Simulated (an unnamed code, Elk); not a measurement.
## Core levels of LaSe

```xyz
2
Lattice="0.0000 3.0240 3.0240 3.0240 0.0000 3.0240 3.0240 3.0240 0.0000" Properties=species:S:1:pos:R:3 pbc="T T T"
La    0.0000    0.0000    0.0000
Se    3.0240    3.0240    3.0240
```

Atom numbers follow the list: La1, Se2.

The cell is COD entry 1537354, as deposited and not checked against the literature; nothing was relaxed.

Theory: DFT, PBE, all-electron APW+lo, Dirac cores, scalar-relativistic bands (Elk 11.2.3 with local patches).

Sampling and basis: a Γ-centred 8×8×8 k mesh, Fermi–Dirac smearing of 0.0136 eV, R·Kmax = 8 on the mean sphere radius, lmax = 10, no spin polarisation; local orbitals for empty d or f shells were added to the species files; the unnamed code's LAPW agrees with Elk's plain run of this crystal in finding no gap (where the two part, Elk's levels and gaps are left out).

Levels are Kohn–Sham eigenvalues in eV below the Fermi level. Cores are solved by the Dirac equation on point nuclei, without Breit or QED terms; the bands are scalar-relativistic. These are initial-state values: measured binding energies are usually larger (except deep s levels of the heaviest atoms), while splittings and shifts carry over better.

La1 (sphere radius 2.80 bohr, 54.62 e inside): 1s 38713.8, 2s 6155.1, 2p1/2 5804.2, 2p3/2 5391.1, 3s 1311.43, 3p1/2 1163.60, 3p3/2 1083.07, 3d3/2 824.27, 3d5/2 807.04, 4s 259.79, 4p1/2 205.41, 4p3/2 188.30, 4d3/2 99.20, 4d5/2 96.24
Se2 (sphere radius 2.40 bohr, 32.63 e inside): 1s 12496.3, 2s 1601.81, 2p1/2 1436.47, 2p3/2 1394.71, 3s 208.78, 3p1/2 152.25, 3p3/2 146.37

(1) What are the spin–orbit splittings of the core shells of Se2?

## Answers

(1) 2p 41.8 eV, 3p 5.9 eV.

Wall time of the runs with 2 atoms in the input: unnamed code, 47 s on one thread (processor not recorded). Some hosts were shared with other jobs. The unnamed code was a development build.
